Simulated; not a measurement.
Here is an input file for Ba₂LiReO₆, space group Fm-3m. Write the same calculation for the Python package.

```yaml
crystal:
  lattice:
    - [0.0, 4.11759, 4.11759]
    - [4.11759, 0.0, 4.11759]
    - [4.11759, 4.11759, 0.0]
  atoms:
    - { symbol: Ba, position: [0.25, 0.25, 0.25] }
    - { symbol: Ba, position: [0.75, 0.75, 0.75] }
    - { symbol: Li, position: [0.0, 0.0, 0.0] }
    - { symbol: Re, position: [0.5, 0.5, 0.5] }
    - { symbol: O, position: [0.731799, 0.731799, 0.268201] }
    - { symbol: O, position: [0.731799, 0.268201, 0.731799] }
    - { symbol: O, position: [0.268201, 0.268201, 0.731799] }
    - { symbol: O, position: [0.268201, 0.731799, 0.268201] }
    - { symbol: O, position: [0.268201, 0.731799, 0.731799] }
    - { symbol: O, position: [0.731799, 0.268201, 0.268201] }
accuracy: high
basis:
  ecutwfc: 530.622031796766
kpoints:
  mp_grid:
    grid: [4, 4, 4]
hamiltonian:
  xc: lda
scf:
  convergence:
    dr2_threshold: 1.0e-05
  occupations:
    method: fixed
output:
  write_density: true
  write_potential: true
  volumetric_format: npy
  elf: true
  forces: true
```

The script, `ba2lireo6_scf.py`:
```python
"""SCF run for Ba2LiReO6."""

from pathlib import Path
import json
import warnings

import dft
import numpy as np


def main() -> None:
    warnings.simplefilter("ignore", dft.DeckWarning)

    ba2lireo6 = (
        dft.Lattice.of((0.0, 4.11759, 4.11759), (4.11759, 0.0, 4.11759), (4.11759, 4.11759, 0.0))
        .atom("Ba", (0.25, 0.25, 0.25))
        .atom("Ba", (0.75, 0.75, 0.75))
        .atom("Li", (0.0, 0.0, 0.0))
        .atom("Re", (0.5, 0.5, 0.5))
        .atom("O", (0.731799, 0.731799, 0.268201))
        .atom("O", (0.731799, 0.268201, 0.731799))
        .atom("O", (0.268201, 0.268201, 0.731799))
        .atom("O", (0.268201, 0.731799, 0.268201))
        .atom("O", (0.268201, 0.731799, 0.731799))
        .atom("O", (0.731799, 0.268201, 0.268201))
    )

    # the calculation
    job = (
        ba2lireo6.calculation()
        .functional(dft.Functional.LDA)
        .basis(39 * dft.Ry)
        .accuracy("high")
        .kpoints(4, 4, 4)
        .occupations(dft.OccupationsMethod.FIXED)
        .scf(tolerance=1e-05)
        .compute(forces=True, density=True, potential=True, electron_localization_function=True, output_files={"volumetric_format": "npy"})
    )
    session = job.session()
    planned = session.plan(threads=1)
    res = planned.execute()
    data = res.report

    energy = data["free_energy_ev"]
    print("Ba2LiReO6: {:.6f} eV = {:.6f} Ry = {:.6f} Ha".format(energy, energy / 13.605693, energy / 27.211386))
    print("Fermi level {:.4f} eV, {} k-points, {} symmetry operations".format(data["fermi_energy_ev"], data["n_kpoints"], data["n_symmetry_ops"]))

    keep = ["free_energy_ev", "energy_sigma0_ev", "fermi_energy_ev", "n_iterations", "converged", "magnetization_mub", "n_kpoints"]
    with open("ba2lireo6.json", "w") as handle:
        json.dump({key: data[key] for key in keep}, handle, indent=1)

    # forces in eV per angstrom
    forces = np.array(data["forces_ev_ang"])
    norms = np.linalg.norm(forces, axis=1)
    print("largest force {:.4f} eV/A on atom {}".format(norms.max(), norms.argmax()))
    print(np.array2string(forces, precision=4, suppress_small=True))

    terms = data["components"]
    print({name: round(terms[name], 3) for name in ("e_kinetic", "e_hartree", "e_xc", "e_local", "e_nonlocal")})

    folder = Path(res.write_results("fields"))
    for name in sorted(p.name for p in folder.glob("*.npy")):
        field = np.load(folder / name)
        print(f"{name:16s} {str(field.shape):16s} min {field.min():10.4f}  mean {field.mean():10.4f}  max {field.max():10.4f}")


if __name__ == "__main__":
    main()
```

```console
$ python ba2lireo6_scf.py
Ba2LiReO6: -25709.374740 eV = -1889.604208 Ry = -944.802104 Ha
Fermi level 8.0528 eV, 8 k-points, 48 symmetry operations
largest force 0.8926 eV/A on atom 8
[[-0.      0.     -0.    ]
 [-0.      0.     -0.    ]
 [-0.      0.      0.    ]
 [ 0.     -0.      0.    ]
 [-0.      0.     -0.8926]
 [ 0.     -0.8926  0.    ]
 [-0.      0.      0.8926]
 [-0.      0.8926  0.    ]
 [-0.8926 -0.      0.    ]
 [ 0.8926  0.      0.    ]]
{'e_kinetic': 1933.789, 'e_hartree': 1658.869, 'e_xc': -1179.639, 'e_local': -4489.827, 'e_nonlocal': 435.348}
elf.npy          (50, 50, 50)     min     0.0000  mean     0.3434  max     0.9988
rho.npy          (50, 50, 50)     min     0.0297  mean     0.5300  max     9.3645
v_es.npy         (50, 50, 50)     min   -78.2366  mean     4.6317  max    14.0127
v_tot.npy        (50, 50, 50)     min  -120.2359  mean    -6.3822  max     7.1707
```

Reading the output:
- The settings weren't tested for convergence.
- No spin polarisation was allowed.
- The energy terms are those on the plane-wave grid, with the one-centre PAW part apart; the terms shown are only some of the summands, so they needn't add up to F.
- The Fermi level of a run with fixed occupations marks the highest occupied state on its mesh, not mid-gap.
- An absolute Fermi energy rests on an arbitrary zero of the periodic potential and has no direct meaning.
- The program warned that this SCF threshold is loose for forces or stresses.
- Spin-orbit coupling, which matters for elements this heavy, is left out.
- Grid values close to the nuclei reflect the PAW or pseudopotential construction, not the all-electron fields.
- The structure comes from a database of computed cells and needn't be a stable or known phase.
- The script silences the warnings on its input, which a real study should read.
- Cost: of the order of 5 core-seconds.

(Lines on the test bed's own set-up are left out of the output.)
